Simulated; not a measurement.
# BaZnF4, a database entry at a rescaled volume

```yaml
crystal:
  lattice:
    - [2.11346, 7.32747, 0.00000]
    - [2.11346, -7.32747, 0.00000]
    - [0.00000, 0.00000, -5.88427]
  atoms:
    - { symbol: Ba, position: [0.85248, 0.14752, 0.54000] }
    - { symbol: Ba, position: [0.14752, 0.85248, 0.04000] }
    - { symbol: Zn, position: [0.41302, 0.58698, 0.00000] }
    - { symbol: Zn, position: [0.58698, 0.41302, 0.50000] }
    - { symbol: F, position: [0.30240, 0.69760, 0.80600] }
    - { symbol: F, position: [0.69760, 0.30240, 0.30600] }
    - { symbol: F, position: [0.33180, 0.66820, 0.27600] }
    - { symbol: F, position: [0.66820, 0.33180, 0.77600] }
    - { symbol: F, position: [0.47080, 0.52920, 0.68400] }
    - { symbol: F, position: [0.52920, 0.47080, 0.18400] }
    - { symbol: F, position: [0.92240, 0.07760, 0.99700] }
    - { symbol: F, position: [0.07760, 0.92240, 0.49700] }
```

Level: r2SCAN, no spin polarisation; 500 eV; 6×6×5 Γ-centred mesh; fermi-dirac occupations (width 0.1 eV); the program, fixed geometry.

Formation energy: -3.40 eV an atom against the elements' usual phases (free molecules for gases, crystals otherwise, with no correction for O₂ or N₂), so it is bound against them; other compounds may still compete. Relaxing would lower it.
Electronic structure: The gap is 5.37 eV, direct at the points sampled. A semilocal functional usually gives too small a gap.
Contacts: Zn–F at 1.98 Å: least valence density 0.50 e/Å³ and ELF 0.15 there. Ba–F at 2.64 Å: least valence density 0.21 e/Å³ and ELF 0.08 there, a closed-shell (ionic or weak) contact. Both are smooth PAW fields, read partly inside the augmentation spheres.
Band edges: Within 0.7 eV of the edges, the states project mainly on F p (61 %) and Zn d (37 %) below the gap and on Zn s (41 %), Ba s (32 %) and F s (14 %) above it.

Origin: a database entry at a rescaled volume.

The run behind this (12 atoms in its input) took 81 s of wall time on one thread (processor not recorded). The program was a development build.
